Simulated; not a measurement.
A plane-wave DFT run (scalar-relativistic PAW potentials unless the input names others): input and command.

```yaml
crystal:
  lattice:
    - [2.3910709609, 1.3804854629, 3.879530303]
    - [-2.3910709609, 1.3804854629, 3.879530303]
    - [0.0, -2.7609709259, 3.879530303]
  atoms:
    - { symbol: C, position: [0.4898770909, 0.4898770909, 0.0196252199] }
    - { symbol: C, position: [0.4898770909, 0.0196252199, 0.4898770909] }
    - { symbol: C, position: [0.0196252199, 0.4898770909, 0.4898770909] }
    - { symbol: "N", position: [0.6595005342, 0.1700297343, 0.1700297343] }
    - { symbol: "N", position: [0.1700297343, 0.1700297343, 0.6595005342] }
    - { symbol: "N", position: [0.6660595956, 0.6660595956, 0.6660595956] }
    - { symbol: "N", position: [0.1700297343, 0.6595005342, 0.1700297343] }
kpoints:
  mp_grid: { grid: [6, 6, 6] }
hamiltonian:
  xc: revpbe
scf:
  occupations: { method: gaussian, width: 0.02 }
  convergence: { dr2_threshold: 1.0e-05 }
output:
  forces: true
  eigenvalues: true
  stress: true
accuracy: low
```

```bash
dft run input.yaml --threads 1 --pin off --max-ram 2560MiB --backend cpu --events-out ev --progress --plain --runs-dir out
```

Abridged log:
```
Warning: scf.convergence.dr2_threshold = 1e-5 eV is looser than this run's default, which is 1e-7 eV or tighter. The error in the forces grows as the threshold's square root, so leave the key out unless less accurate forces are enough
Warning: output.stress: scf.convergence.dr2_threshold = 1e-5 eV is looser than the 7e-10 eV advised for a printed stress (1e-10 eV for each atom of the cell: 7). ...
Basis set: ecut = 420 eV, 1459 PW (Γ), exchange–correlation on 64×64×64 points (8 copies of the dense FFT grid, shifted against one another)
Bands: 23, of which v1, the nominal top of the filled ones, is band 16 counted from 1 (15 counted from 0)
Symmetry: 6 space group operations
k-points: 32 of 216 (time reversal used)
SCF iter   1: F=—  HF=-2293.622285 eV  |F-HF|=—  |Δ(HF+E_count)|=         —  Δρ=1.60e-2  dr2=2.08e-1  ethr=1.77e-3  ⟨swp⟩=6.1  Hψ=3628  notcnv=0
SCF iter   2: F=—  HF=-2293.592091 eV  |F-HF|=—  |Δ(HF+E_count)|=   3.02e-2  Δρ=1.41e-2  dr2=1.11e-1  ethr=6.51e-4  ⟨swp⟩=2.4  Hψ=1482  notcnv=0  defer=66
SCF iter   3: F=—  HF=-2293.568998 eV  |F-HF|=—  |Δ(HF+E_count)|=   2.31e-2  Δρ=4.79e-3  dr2=8.07e-3  ethr=3.48e-4  ⟨swp⟩=2.1  Hψ=1211  notcnv=0  defer=34
automatic band count: iteration 3 solves 22 bands in place of 23: the levels show a gap, and the empty bands left out lie too high to hold charge; the band table lists the bands solved (type scf.n_extra_bands for more)
SCF iter   4: F=—  HF=-2293.568359 eV  |F-HF|=—  |Δ(HF+E_count)|=   6.38e-4  Δρ=9.50e-4  dr2=2.25e-4  ethr=2.52e-5  ⟨swp⟩=2.9  Hψ=1380  notcnv=0  defer=37
SCF iter   5: F=—  HF=-2293.568459 eV  |F-HF|=—  |Δ(HF+E_count)|=   9.94e-5  Δρ=2.98e-4  dr2=2.80e-5  ethr=7.04e-7  ⟨swp⟩=2.0  Hψ=1308  notcnv=0  defer=37
SCF iter   6: F=-2293.568470 eV  HF=-2293.568471 eV  |F-HF|=4.07e-7  |Δ(HF+E_count)|=   1.20e-5  Δρ=7.90e-5  dr2=2.90e-6  ethr=3.13e-8  ⟨swp⟩=9.7  Hψ=3618  notcnv=0
SCF 1 converged in 6 iterations: F = -2293.568470 eV  dr2 = 2.90e-6
SCF converged after 6 iterations
Free energy (F): -2293.568470 eV
Harris-Foulkes:  -2293.568471 eV  (|F-HF|=4.07e-7)
Internal energy: -2293.568470 eV  (E = F + TS)
E sigma→0 (E₀):  -2293.568470 eV
Fermi energy:    5.200390 eV
--- Forces (eV/Å), atoms counted from 1 ---
  atom   1  C      0.00000000    -0.01558844     0.00028322
  atom   2  C     -0.01349999     0.00779422     0.00028322
  atom   3  C      0.01349999     0.00779422     0.00028322
  atom   4  N      0.14388371     0.08307130    -0.00125386
  atom   5  N      0.00000000    -0.16614260    -0.00125386
  atom   6  N      0.00000000     0.00000000     0.00297527
  atom   7  N     -0.14388371     0.08307130    -0.00125386
--- Stress (GPa, compression-positive) ---
        3.431045       0.000000       0.000000
        0.000000       3.431045       0.000000
        0.000000       0.000000       0.851925
  P = ⅓ Tr σ = 2.5713 GPa (25.713 kbar)
```

Apart from outputs, empty bands and the relaxation, which only the reference makes, the input differs from a reference run on usual settings in accuracy: not typed → "low"; scf.convergence.dr2_threshold: not typed → 1e-05; hamiltonian.xc: "pbe" → "revpbe"; basis.ecutwfc: 420 → not typed. The reference, at the same geometry, ended its own course with pressure 0.01 GPa, largest force 0.000 eV/Å, gap on the mesh 1.52 eV. This run converged in 6 SCF iterations with a total energy on another zero, pressure 2.57 GPa, largest force 0.166 eV/Å, gap on the mesh 1.57 eV. Its accuracy level and SCF threshold are looser than usual. The Hamiltonian differs as well, so the change in the result can't be put down to that alone.

Time: 11 s on 1 thread of Intel(R) Xeon(R) Processor @ 2.50GHz (Skylake/Cascade Lake), with other jobs on the host, peak memory 0.33 GiB.